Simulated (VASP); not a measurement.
Crystal: BW2.

```
CELL_PARAMETERS angstrom
-2.78358 2.78358 2.38294
2.78358 -2.78358 2.38294
2.78358 2.78358 -2.38294
ATOMIC_POSITIONS crystal
B 0.25000 0.25000 0.00000
B 0.75000 0.75000 0.00000
W 0.67031 0.82969 0.50000
W 0.82969 0.32969 0.15939
W 0.32969 0.17031 0.50000
W 0.17031 0.67031 0.84061
```

The cell is a database's computed one.

```yaml
Program: VASP 6.6.1
Task: relaxation of cell and atoms
Functional: PBE
Potentials_or_basis: VASP PAW PBE potentials, release 64 (B, W_sv)
Cutoff: 600 eV
k_mesh: 6 × 6 × 6
Occupations: gaussian, width 0.1 eV
Spin: no spin polarisation
```

At the start: pressure 4.0 GPa; volume 12.31 Å³/atom.

**Question.** Where does the relaxation end?

**Answer.** Over 5 steps the energy falls by 2.2 meV/atom and the volume is 12.45 Å³/atom (+1.1 %); space group I4/mcm (No. 140, to 0.05 Å).

Step by step:
```csv
step,energy change (eV),largest force (eV/Å),pressure (GPa),volume (Å³)
1,0.0000,0.1376,3.99,73.86
2,0.0683,0.1478,-10.11,77.18
3,-0.0123,0.0508,-0.24,74.77
4,-0.0123,0.0525,-0.16,74.76
5,-0.0131,0.0350,0.11,74.68
```

Final structure:
```
CELL_PARAMETERS angstrom
-2.78830 2.78830 2.40153
2.78830 -2.78830 2.40153
2.78830 2.78830 -2.40153
ATOMIC_POSITIONS crystal
B 0.25000 0.25000 0.00000
B 0.75000 0.75000 0.00000
W 0.66978 0.83022 0.50000
W 0.83022 0.33022 0.16043
W 0.33022 0.16978 0.50000
W 0.16978 0.66978 0.83957
```

Timing: the PBE cell relaxation behind this (6 atoms in its input) needed 6.2 min of wall time on one MPI rank of Intel Xeon Platinum 8559C (Emerald Rapids). Command: `mpirun -np 1 vasp_std > vasp.out`. The host was shared with other jobs, which can slow a run.
